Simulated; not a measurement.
**TiTe: frozen-core PAW against all-electron methods**

```
Ti Te
1.0
     3.74291    0.00000    0.00000
    -1.87145    3.24145    0.00000
     0.00000    0.00000    7.44527
Ti Te
2 2
Direct
  0.00000 0.00000 0.50000
  0.00000 0.00000 0.00000
  0.66667 0.33333 0.25000
  0.33333 0.66667 0.75000
```

Atoms are numbered in the order listed.

The cell is the one relaxed in the Materials Project (mp-567832), not relaxed further here; entries there can be hypothetical. The listed cell was then made from it by scaling, straining or moving an atom.

No spin–orbit coupling, which matters for the heavy atoms here.

All numbers are computed: DFT, PBE, PAW with the program's default frozen-core files, scalar-relativistic; DFT, PBE, all-electron PAW with datasets made for the crystal, scalar-relativistic; DFT, PBE, all-electron LAPW, scalar-relativistic.

For PAW: a Γ-centred 10×10×5 k mesh, Fermi–Dirac smearing of 0.03 eV, cutoff 420 eV, no spin polarisation. The crystal-made all-electron datasets (AE datasets) take a cutoff of 240 eV at this cell. LAPW targets a basis error of 1 meV/atom. The runs share mesh, smearing and spin set-up. Plane-wave (PAW) pressures include the program's estimate of the Pulay term.

Stress and pressure are positive in compression.

The change that made this cell: volume scaled by 1.06.

Spin–orbit coupling is left out, which moves gradients at and beside heavy atoms by some per cent and at worst by a factor of two.

In a metal, gradients converge slowly with the k mesh: the values move by tens of per cent from one mesh to another, at times in sign, so only the comparison on one mesh counts.

```json
{"quantity": "pressure (GPa)", "PAW": "-4.46", "AE datasets": "-4.46", "LAPW": "-4.46"}
{"quantity": "stress xx (GPa)", "PAW": "-3.85", "AE datasets": "-3.85", "LAPW": "-3.85"}
{"quantity": "stress zz (GPa)", "PAW": "-5.68", "AE datasets": "-5.69", "LAPW": "-5.69"}
{"quantity": "field gradient Vzz at Ti1 (10²¹ V/m²)", "PAW": "-0.75", "AE datasets": "-0.70", "LAPW": "–"}
{"quantity": "field gradient Vzz at Te3 (10²¹ V/m²)", "PAW": "4.76", "AE datasets": "4.44", "LAPW": "–"}
```

PAW's pressure differs from the LAPW value by about 0.01 GPa or less.

Time and hardware: 3 timed runs behind this (inputs of 4 atoms) took 19 to 73 s of wall time each, on one thread of Intel Xeon at 2.5 GHz (Skylake/Cascade Lake). Launch command: `dft run input.yaml --threads 1 --pin off --max-ram 4096MiB --backend cpu --events-out ev --progress --plain --runs-dir out`. The hosts were shared, and the program was a development build.
